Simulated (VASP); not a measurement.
# TlBr: relaxation of the cell

TlBr, Pm-3m (no. 221), 2 atoms in the cell. PBEsol; PAW potentials Tl_d, Br (PBE set).

## Input

INCAR.step1:
```
SYSTEM = TlBr
ALGO = Normal ; EDIFF = 1E-8
EDIFFG = -0.005 ; ENCUT = 420
GGA = PS ; IBRION = 2
ISIF = 3 ; ISMEAR = 0
KPAR = 2 ; LASPH = .True.
LCHARG = .False. ; LREAL = .False.
LWAVE = .False. ; NELM = 120
NSW = 60 ; PREC = Accurate
SIGMA = 0.02
```

INCAR.step2, as INCAR.step1 but for:
```
- EDIFFG = -0.005
- IBRION = 2
+ EDIFFG = -0.001
+ IBRION = 1
```

KPOINTS:
```
k-points
0
Gamma
  8 8 8
```

POSCAR.step1:
```
TlBr
1.0
    3.9800000000      0.0000000000      0.0000000000
    0.0000000000      3.9800000000      0.0000000000
    0.0000000000      0.0000000000      3.9800000000
Tl Br
1 1
Direct
    0.0000000000      0.0000000000      0.0000000000
    0.5000000000      0.5000000000      0.5000000000
```

Commands (each step's output is kept before the next begins):
```
cat potpaw_PBE.64/Tl_d/POTCAR potpaw_PBE.64/Br/POTCAR > POTCAR
cp INCAR.step1 INCAR
cp POSCAR.step1 POSCAR
mpirun -np 2 vasp_std > vasp.out
cp CONTCAR POSCAR
cp INCAR.step2 INCAR
mpirun -np 2 vasp_std > vasp.out
```

## Result

- Volume (A^3): 59.943
- Pressure left (GPa): 0.00
- Ionic steps: 6
- SCF steps in all: 59

Ionic steps (each pass sets up its plane waves anew for its first cell):

| Pass | Step | Energy (eV) | Volume (A^3/atom) | Pressure (GPa) | SCF steps |
|---|---|---|---|---|---|
| 1 | 1 | -6.01995 | 31.5224 | -1.20 | 15 |
| 1 | 2 | -6.03086 | 30.4560 | -0.41 | 10 |
| 1 | 3 | -6.03207 | 29.9996 | -0.01 | 9 |
| 2 | 4 | -6.03147 | 29.9996 | -0.03 | 13 |
| 2 | 5 | -6.03148 | 29.9769 | -0.01 | 7 |
| 2 | 6 | -6.03148 | 29.9716 | -0.00 | 5 |

The volume after each pass is 29.9996, 29.9716 A^3/atom.

VASP 6.6.1 took 22 s on 2 cores (Intel Xeon 6975P-C (Granite Rapids)), a shared host.
